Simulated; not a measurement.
BiO under changes of volume

One of the cells (21.630 Å³/atom); the others are scaled copies at fixed shape and fractional positions:

```xyz
2
Lattice="1.9999 1.1546 3.1223 -1.9999 1.1546 3.1223 0.0000 -2.3093 3.1223" Properties=species:S:1:pos:R:3 pbc="T T T"
Bi    0.0000    0.0000    0.0681
O     0.0000    0.0000    2.5078
```

The cell comes from a database or a generator and needn't be the stable form of this composition.

* Program: an electronic-structure code
* Functional: r2SCAN
* Potentials or basis: built-in PAW
* Cutoff: 500 eV (not typed: the program's choice for these potentials)
* k mesh: 8 × 8 × 8
* Occupations: fermi-dirac, width 0.05 eV
* Spin: no spin polarisation

```csv
volume (Å³/atom),energy over the lowest point (meV/atom),pressure (GPa),largest force (eV/Å)
20.332,?,?,?
20.765,1.65,1.5,0.042
21.197,0.00,-0.3,0.032
21.630,3.07,-2.0,0.023
22.063,10.37,-3.4,0.014
22.495,21.44,-4.8,0.007
22.928,35.90,-5.9,0.001
```

What does the run at 20.332 Å³/atom give?

Energy over the lowest point 8.60 meV/atom; pressure 3.6 GPa; largest force 0.052 eV/Å.

Worked out: A Birch-Murnaghan fit of order 3 (a polynomial in V^(-2/3)) to the other rows has its minimum at 21.13 Å³/atom with B0 = V·E''(V) = 87 GPa and B' = 4.5 at fixed shape and positions, which overstates the stiffness. It gives 8.60 meV/atom at 20.332 Å³/atom, against the run's 8.60, and -dE/dV = 3.6 GPa, against 3.6.

Energies are extrapolated to zero smearing.

Caveats: an odd number of electrons without spin polarisation forces a metal; a magnetic or distorted state may lie lower; the PAW data sets come from PBE, with cores solved anew for the run's functional, which leaves a small shift of forces and pressure.

Run times: 7 timed runs behind this (r2SCAN single point; inputs of 2 atoms) took 4.8 to 7.8 s of wall time each (median 5.8 s), on 2 threads of Arm Neoverse V2. Launch command: `dft run input.yaml --threads 2 --pin off --max-ram 5632MiB --backend cpu --events-out ev --progress --plain --runs-dir out`. The hosts were shared, so the times are rough. The program was a development build.
